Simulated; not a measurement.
Wanted: the native input for a run.

```
Task                                : band structure
Functional                          : PBE
Potentials or basis                 : built-in PAW
Cutoff                              : 420 eV (not typed: the program's choice for these potentials)
k mesh                              : 7 × 7 × 4
Occupations                         : fermi-dirac, width 0.05 eV
Spin                                : no spin polarisation
Path                                : [["G", "M", "K", "G", "A", "L", "H", "A"], ["L", "M"], ["K", "H"]]
Points for each segment of the path : 14
```

Crystal: InP.

```
CELL_PARAMETERS angstrom
4.16811 0.00000 0.00000
-2.08406 3.60969 0.00000
0.00000 0.00000 6.83999
ATOMIC_POSITIONS crystal
In 0.33333 0.66667 0.00020
In 0.66667 0.33333 0.50020
P 0.33333 0.66667 0.37480
P 0.66667 0.33333 0.87480
```

Measurements of this composition are mostly on another form, of space group No. 216.

The input as run:

input.yaml

```yaml
crystal:
  lattice:
    - [4.1681106533, 0.0, 0.0]
    - [-2.0840553266, 3.6096897115, 0.0]
    - [0.0, 0.0, 6.83999007]
  atoms:
    - { symbol: In, position: [0.3333333333, 0.6666666667, 0.00019625] }
    - { symbol: In, position: [0.6666666667, 0.3333333333, 0.50019625] }
    - { symbol: P, position: [0.3333333333, 0.6666666667, 0.37480475] }
    - { symbol: P, position: [0.6666666667, 0.3333333333, 0.87480475] }
hamiltonian:
  xc: pbe
  pseudopotentials: { kind: paw }
kpoints:
  mp_grid: { grid: [7, 7, 4] }
  band_path:
    path:
      - [[0.0, 0.0, 0.0], [0.5, 0.0, 0.0], [0.3333333333, 0.3333333333, 0.0], [0.0, 0.0, 0.0], [0.0, 0.0, 0.5], [0.5, 0.0, 0.5], [0.3333333333, 0.3333333333, 0.5], [0.0, 0.0, 0.5]]
      - [[0.5, 0.0, 0.5], [0.5, 0.0, 0.0]]
      - [[0.3333333333, 0.3333333333, 0.0], [0.3333333333, 0.3333333333, 0.5]]
    npoints: 14
scf:
  occupations: { method: fermi_dirac, width: 0.05 }
  n_extra_bands: 10
output:
  forces: true
  stress: true
  eigenvalues: true
  fatbands: false
  write_density: true
  write_potential: true
  elf: true
  volumetric_format: npy
```

Potentials or basis: built-in PAW.

Launch:

```bash
$ dft run input.yaml --threads 2 --pin off --max-ram 5632MiB --backend cpu --events-out ev --progress --plain --runs-dir out
```

It gave:

```json
{
 "Pressure": "1.7 GPa",
 "Band gap on the k mesh": "0.66 eV, direct",
 "Band gap along the path": "0.66 eV, direct"
}
```

Caveat: spin-orbit coupling is left out, which moves the levels of the heavy elements.

Run time: 9.7 s on 2 threads of Intel(R) Xeon(R) Processor @ 2.70GHz, with other jobs on the host, peak memory 0.49 GiB.
